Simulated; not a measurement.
# NaBi

Method: PBE, scalar-relativistic; no spin polarisation; PAW, 420 eV, 10×10×8 k-mesh, Gaussian smearing of 0.05 eV; PAW files: the program's generated set soft_2.

```
CELL_PARAMETERS angstrom
3.45502 0.00000 0.00000
0.00000 3.45502 0.00000
0.00000 0.00000 4.87648
ATOMIC_POSITIONS crystal
Bi 0.00000 0.00000 0.00000
Na 0.50000 0.50000 0.50000
```

The chain of runs began from a structure of the Materials Project database, expanded in volume; all values here are this work's own. Such entries can be computed or ordered models and not known phases.

Question: Which orbitals carry the states at the Fermi level, and how many states are there?

Answer: Within 0.1 eV of it: Bi 6p 94 % (shares among the projected shells). The density of states at the Fermi level is about 0.83 states/eV per cell, averaged over 0.3 eV.

Density of states (tetrahedra, averaged over 0.3 eV; states/eV per cell of 2 atoms; energy in eV from the Fermi level; projections on Löwdin-orthogonalised atomic orbitals, summed over sites):

```tsv
E	total	Bi 6p	Na 3s	Bi 6s
-4.00	0.04	0.03	0.00	0.00
-3.70	0.44	0.36	0.07	0.00
-3.40	0.77	0.66	0.09	0.01
-3.10	0.87	0.74	0.10	0.02
-2.80	1.00	0.85	0.12	0.03
-2.50	1.16	0.98	0.13	0.04
-2.20	1.32	1.16	0.11	0.04
-1.90	1.29	1.12	0.10	0.04
-1.60	1.23	1.09	0.07	0.04
-1.30	1.20	1.08	0.05	0.03
-1.00	1.11	1.02	0.04	0.03
-0.70	1.02	0.93	0.03	0.03
-0.40	1.01	0.92	0.03	0.03
-0.10	0.89	0.82	0.02	0.03
0.20	0.68	0.61	0.02	0.03
0.50	0.64	0.56	0.03	0.03
0.80	0.61	0.51	0.04	0.03
1.10	0.52	0.45	0.03	0.03
1.40	0.54	0.43	0.05	0.03
1.70	0.62	0.38	0.17	0.03
2.00	0.65	0.36	0.21	0.02
2.30	0.83	0.43	0.28	0.02
2.60	1.05	0.55	0.33	0.02
2.90	1.23	0.59	0.39	0.02
3.20	1.41	0.54	0.49	0.01
3.50	1.30	0.44	0.50	0.01
3.80	1.44	0.45	0.47	0.01
4.10	1.17	0.36	0.34	0.01
4.40	0.97	0.23	0.20	0.00
4.70	1.07	0.09	0.18	0.00
5.00	1.03	0.06	0.13	0.00
5.30	1.19	0.06	0.13	0.00
5.60	1.07	0.05	0.12	0.00
5.90	1.04	0.05	0.12	0.00
```

No spin–orbit coupling, a notable omission for heavy elements.

Timing: the PBE single point behind this (2 atoms in its input) took 12 s on 4 threads of Intel Xeon Platinum 8259CL (Skylake/Cascade Lake), with a peak memory of 0.53 GiB. The command was `dft run input.yaml --threads 4 --pin off --max-ram 7168MiB --backend cpu --events-out ev --progress --plain --runs-dir out`. The host was shared, so the time is rough. The program was a development build.
